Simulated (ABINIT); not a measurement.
# CuO (P-1) in ABINIT: single point with LDA

Aim: the single point of CuO with LDA.

Program: ABINIT 10.8.3 (patched build). These are calculated values, not measurements. Logs are shortened: lines on timing, memory, paths and dates and some standing lists are left out, and cuts for length are marked. The log counts tension as positive stress, the text compression.

**1. The structure**

The typed cell holds 4 atoms: a = 2.880 Å, b = 2.880 Å, c = 5.176 Å, α = 89.81°, β = 89.81°, γ = 89.22°.

The cell comes from a database or a generator and needn't be the stable form of this composition.

**2. Single point, LDA**

run.abi

```
pp_dirpath "./"
pseudos "Cu.upf, O.upf"

acell 3*1.0
rprim
     5.4414681974     0.0000000000     0.0000000000
     0.0738368116     5.4410496527     0.0000000000
     0.0330614886     0.0325881396     9.7818634150
ntypat 2
znucl 29 8
natom 4
typat 1 1 2 2
xred
     0.0000000000     0.5000000000     0.0000000000
     0.5000000000     0.0000000000     0.5000000000
     0.9984239700     0.0016717800     0.7498871000
     0.0015760300     0.9983282200     0.2501129000
chkprim 0
chksymtnons 0
tolsym 1.0e-6

ecut 1251.723767 eV

kptopt 1
ngkpt 7 7 4
nshiftk 1
shiftk 0.0 0.0 0.0

ixc 7

nband 30
occopt 3
tsmear 0.00183747

nstep 100
tolvrs 1.0e-10

iomode 3
prtwf 0
prtden 0
prteig 0
prtebands 0
enunit 1
```

Potentials or basis: PseudoDojo NC SR LDA v0.4.1 standard.

Command:

```console
$ mpirun --bind-to none -np 4 abinit run.abi > log 2>&1
```

run.abo:

```text
.Version 10.8.3 of ABINIT
 Symmetries : space group P-1 (#  2); Bravais aP (primitive triclinic)
================================================================================
 Values of the parameters that define the memory need of the present run
     intxc =       0    ionmov =       0      iscf =       7    lmnmax =       6
     lnmax =       6     mgfft =      60  mpssoang =       3    mqgrid =    3001
     natom =       4  nloc_mem =       1    nspden =       1   nspinor =       1
    nsppol =       1      nsym =       2    n1xccc =    2501    ntypat =       2
    occopt =       3   xclevel =       1
       mpw =        4342          nfft =       77760          nkpt =          99
================================================================================
================================================================================

--------------------------------------------------------------------------------
------------- Echo of variables that govern the present computation ------------
--------------------------------------------------------------------------------
 -outvars: echo values of preprocessed input variables --------
            acell      1.0000000000E+00  1.0000000000E+00  1.0000000000E+00 Bohr
              amu      6.35460000E+01  1.59994000E+01
          chkprim           0
      chksymtnons           0
             ecut      4.60000000E+01 Hartree
           enunit           1
                       outvar_i_n : Printing only first  50 k-points.
              ixc           7
                       outvar_i_n : Printing only first  50 k-points.
         kptrlatt        7    0    0      0    7    0      0    0    4
          kptrlen      3.80902774E+01
            natom           4
            nband          30
            ngfft          36      36      60
             nkpt          99
            nstep         100
             nsym           2
           ntypat           2
                       prtocc : prtvol=0, do not print more k-points.
           occopt           3
           prtden           0
        prtebands           0
           prteig           0
            prtwf           0
            rprim      5.4414681974E+00  0.0000000000E+00  0.0000000000E+00
                       7.3836811600E-02  5.4410496527E+00  0.0000000000E+00
                       3.3061488600E-02  3.2588139600E-02  9.7818634150E+00
          spgroup           2
           tolsym      1.00000000E-06
           tolvrs      1.00000000E-10
           tsmear      1.83747000E-03 Hartree
            typat      1  1  2  2
                       outvars : Printing only first  50 k-points.
           xangst      1.9536378999E-02  1.4396397388E+00  0.0000000000E+00
                       1.4484981741E+00  8.6224504052E-03  2.5881695979E+00
                       2.8881476676E+00  1.7745250504E-02  3.8816699882E+00
                       4.7921438651E-02  2.8787791280E+00  1.2946692077E+00
            xcart      3.6918405800E-02  2.7205248264E+00  0.0000000000E+00
                       2.7372648430E+00  1.6294069800E-02  4.8909317075E+00
                       5.4578081030E+00  3.3533663487E-02  7.3352931889E+00
                       9.0558394610E-02  5.4401041288E+00  2.4465702261E+00
             xred      1.7266209415E-18  5.0000000000E-01  0.0000000000E+00
                       5.0000000000E-01  1.1611239846E-19  5.0000000000E-01
                       9.9842397000E-01  1.6717800000E-03  7.4988710000E-01
                       1.5760300000E-03  9.9832822000E-01  2.5011290000E-01
            znucl       29.00000    8.00000

================================================================================

 chkinp: Checking input parameters for consistency.

================================================================================
== DATASET  1 ==================================================================

--- !DatasetInfo
iteration_state: {dtset: 1, }
dimensions: {natom: 4, nkpt: 99, mband: 30, nsppol: 1, nspinor: 1, nspden: 1, mpw: 4342, }
cutoff_energies: {ecut:  46.0, pawecutdg:  -1.0, }
electrons: {nelect:   5.00000000E+01, charge:   0.00000000E+00, occopt:   3.00000000E+00, tsmear:   1.83747000E-03, }
meta: {optdriver: 0, ionmov: 0, optcell: 0, iscf: 7, paral_kgb: 0, }
...

 Exchange-correlation functional for the present dataset will be:
  LDA: Perdew-Wang 92 LSD fit to Ceperley-Alder data - ixc=7
  J.P.Perdew and Y.Wang, PRB 45, 13244 (1992)

 Real(R)+Recip(G) space primitive vectors, cartesian coordinates (Bohr,Bohr^-1):
 R(1)=  5.4414682  0.0000000  0.0000000  G(1)=  0.1837739 -0.0024939 -0.0006128
 R(2)=  0.0738368  5.4410497  0.0000000  G(2)=  0.0000000  0.1837881 -0.0006123
 R(3)=  0.0330615  0.0325881  9.7818634  G(3)=  0.0000000  0.0000000  0.1022300
 Unit cell volume ucvol=  2.8961455E+02 bohr^3
 Angles (23,13,12)=  8.98065116E+01  8.98063492E+01  8.92225254E+01 degrees
[... 56 lines left out ...]
lattice_lengths: [   5.44147,    5.44155,    9.78197, ]
lattice_angles: [ 89.807,  89.806,  89.223, ] # degrees, (23, 13, 12)
lattice_volume:   2.8961455E+02
convergence: {deltae: -2.387E-12, res2:  4.136E-11, residm:  1.070E-04, diffor: null, }
etotal    :  -4.11867344E+02
entropy   :   0.00000000E+00
fermie    :   2.22855903E-01
cartesian_stress_tensor: # hartree/bohr^3
- [  2.26638179E-04,   5.40909187E-06,   1.48837359E-06, ]
- [  5.40909187E-06,   2.27574118E-04,   1.12807045E-06, ]
- [  1.48837359E-06,   1.12807045E-06,   4.26811244E-04, ]
pressure_GPa:  -8.6402E+00
xred      :
- [  1.7266E-18,   5.0000E-01,   0.0000E+00, Cu]
- [  5.0000E-01,   1.1611E-19,   5.0000E-01, Cu]
- [  9.9842E-01,   1.6718E-03,   7.4989E-01,  O]
- [  1.5760E-03,   9.9833E-01,   2.5011E-01,  O]
cartesian_forces: # hartree/bohr
- [ -0.00000000E+00,  -0.00000000E+00,  -0.00000000E+00, ]
- [ -0.00000000E+00,  -0.00000000E+00,  -0.00000000E+00, ]
- [  1.68068660E-04,  -1.98077398E-04,   1.66016996E-04, ]
- [ -1.68068660E-04,   1.98077398E-04,  -1.66016996E-04, ]
force_length_stats: {min:   0.00000000E+00, max:   3.08291052E-04, mean:   1.54145526E-04, }
...

 Integrated electronic density in atomic spheres:
 ------------------------------------------------
 Atom  Sphere_radius  Integrated_density
    1        2.00000         17.31282176
    2        2.00000         17.31340321
    3        2.00000          6.18406278
    4        2.00000          6.18406278
================================================================================

 ----iterations are completed or convergence reached----

 Mean square residual over all n,k,spin=   12.024E-08; max=  10.702E-05
 reduced coordinates (array xred) for    4 atoms
       0.000000000000      0.500000000000      0.000000000000
       0.500000000000      0.000000000000      0.500000000000
       0.998423970000      0.001671780000      0.749887100000
       0.001576030000      0.998328220000      0.250112900000
 rms dE/dt=  8.7613E-04; max dE/dt=  1.6231E-03; dE/dt below (all hartree)
    1       0.000000000000      0.000000000000      0.000000000000
    2       0.000000000000      0.000000000000      0.000000000000
    3      -0.000914540269      0.001065339303     -0.001623057205
    4       0.000914540269     -0.001065339303      0.001623057205

 cartesian coordinates (angstrom) at end:
    1      0.01953637899898     1.43963973882359     0.00000000000000
    2      1.44849817413890     0.00862245040517     2.58816959793605
    3      2.88814766762452     0.01774525050360     3.88166998820886
    4      0.04792143865123     2.87877912795393     1.29466920766324

 cartesian forces (hartree/bohr) at end:
    1     -0.00000000000000    -0.00000000000000    -0.00000000000000
    2     -0.00000000000000    -0.00000000000000    -0.00000000000000
    3      0.00016806866017    -0.00019807739786     0.00016601699589
    4     -0.00016806866017     0.00019807739786    -0.00016601699589
 frms,max,avg= 1.2585930E-04 1.9807740E-04   0.000E+00  0.000E+00  0.000E+00 h/b

 cartesian forces (eV/Angstrom) at end:
    1     -0.00000000000000    -0.00000000000000    -0.00000000000000
    2     -0.00000000000000    -0.00000000000000    -0.00000000000000
    3      0.00864243798961    -0.01018554932539     0.00853693717081
    4     -0.00864243798961     0.01018554932539    -0.00853693717081
 frms,max,avg= 6.4719452E-03 1.0185549E-02   0.000E+00  0.000E+00  0.000E+00 e/A
 length scales=  1.000000000000  1.000000000000  1.000000000000 bohr
              =  0.529177210544  0.529177210544  0.529177210544 angstroms
 Fermi (or HOMO) energy (eV) =   6.06422   Average Vxc (eV)= -12.47495
 Eigenvalues (   eV  ) for nkpt=  99  k points:
 kpt#   1, nband= 30, wtk=  0.00510, kpt=  0.0000  0.0000  0.0000 (reduced coord)
-105.87942 -105.87544  -63.85964  -63.85485  -63.82117  -63.81336  -63.50854  -63.50584
 -13.70353  -12.32283   -2.46106    0.41918    0.44807    2.19666    2.54372    2.54747
   2.65162    2.95309    3.22544    3.64916    3.65932    3.71459    3.80146    4.05900
   6.71583    6.74813    7.53219   12.14554   13.26318   19.51448
 prteigrs : prtvol=0 or 1, do not print more k-points.

--- !EnergyTerms
iteration_state     : {dtset: 1, }
comment             : Components of total free energy in Hartree
kinetic             :  1.95691052792788E+02
hartree             :  1.40731870580920E+02
xc                  : -5.41678722463538E+01
Ewald energy        : -2.40917465092524E+02
psp_core            :  9.67966009934758E+00
local_psp           : -3.90422885498660E+02
non_local_psp       : -7.24612080904895E+01
internal            : -4.11866847454972E+02
'-kT*entropy'       : -4.96577251120532E-04
total_energy        : -4.11867344032223E+02
total_energy_eV     : -1.12074813805672E+04
band_energy         : -4.27459843821894E+01
...

 Cartesian components of stress tensor (hartree/bohr^3)
  sigma(1 1)=  2.26638179E-04  sigma(3 2)=  1.12807045E-06
  sigma(2 2)=  2.27574118E-04  sigma(3 1)=  1.48837359E-06
  sigma(3 3)=  4.26811244E-04  sigma(2 1)=  5.40909187E-06

-Cartesian components of stress tensor (GPa)         [Pressure= -8.6402E+00 GPa]
- sigma(1 1)=  6.66792545E+00  sigma(3 2)=  3.31889784E-02
- sigma(2 2)=  6.69546172E+00  sigma(3 1)=  4.37894628E-02
- sigma(3 3)=  1.25572203E+01  sigma(2 1)=  1.59140977E-01

== END DATASET(S) ==============================================================
================================================================================

 -outvars: echo values of variables after computation  --------
            acell      1.0000000000E+00  1.0000000000E+00  1.0000000000E+00 Bohr
           etotal     -4.1186734403E+02
            fcart     -0.0000000000E+00 -0.0000000000E+00 -0.0000000000E+00
                      -0.0000000000E+00 -0.0000000000E+00 -0.0000000000E+00
                       1.6806866017E-04 -1.9807739786E-04  1.6601699589E-04
                      -1.6806866017E-04  1.9807739786E-04 -1.6601699589E-04
            rprim      5.4414681974E+00  0.0000000000E+00  0.0000000000E+00
                       7.3836811600E-02  5.4410496527E+00  0.0000000000E+00
                       3.3061488600E-02  3.2588139600E-02  9.7818634150E+00
           strten      2.2663817934E-04  2.2757411822E-04  4.2681124396E-04
                       1.1280704465E-06  1.4883735874E-06  5.4090918683E-06
           xangst      1.9536378999E-02  1.4396397388E+00  0.0000000000E+00
                       1.4484981741E+00  8.6224504052E-03  2.5881695979E+00
                       2.8881476676E+00  1.7745250504E-02  3.8816699882E+00
                       4.7921438651E-02  2.8787791280E+00  1.2946692077E+00
             xred      1.7266209415E-18  5.0000000000E-01  0.0000000000E+00
                       5.0000000000E-01  1.1611239846E-19  5.0000000000E-01
                       9.9842397000E-01  1.6717800000E-03  7.4988710000E-01
                       1.5760300000E-03  9.9832822000E-01  2.5011290000E-01
 Calculation completed.
```

Wall time 2.7 min (4 MPI ranks of Arm Neoverse V1, shared host); peak memory 0.48 GiB.

Results:

```yaml
Free_energy: -11207.4814 eV
Pressure: -8.6 GPa
Largest_force: 0.016 eV/Å
Band_gap_on_the_k_mesh: none (metal or under the smearing width)
Valence_electrons_inside_the_program's_atomic_spheres: Cu 17.31; O 6.18
```

Forces in eV/Å, atoms in the order of the input:
```
Cu   0.000  0.000  0.000
Cu   0.000  0.000  0.000
O    0.009 -0.010  0.009
O   -0.009  0.010 -0.009
```

Caveat: the run has no spin polarisation; semilocal functionals often make such compounds metallic where correlation or magnetic order opens a gap, which also shifts bond lengths.
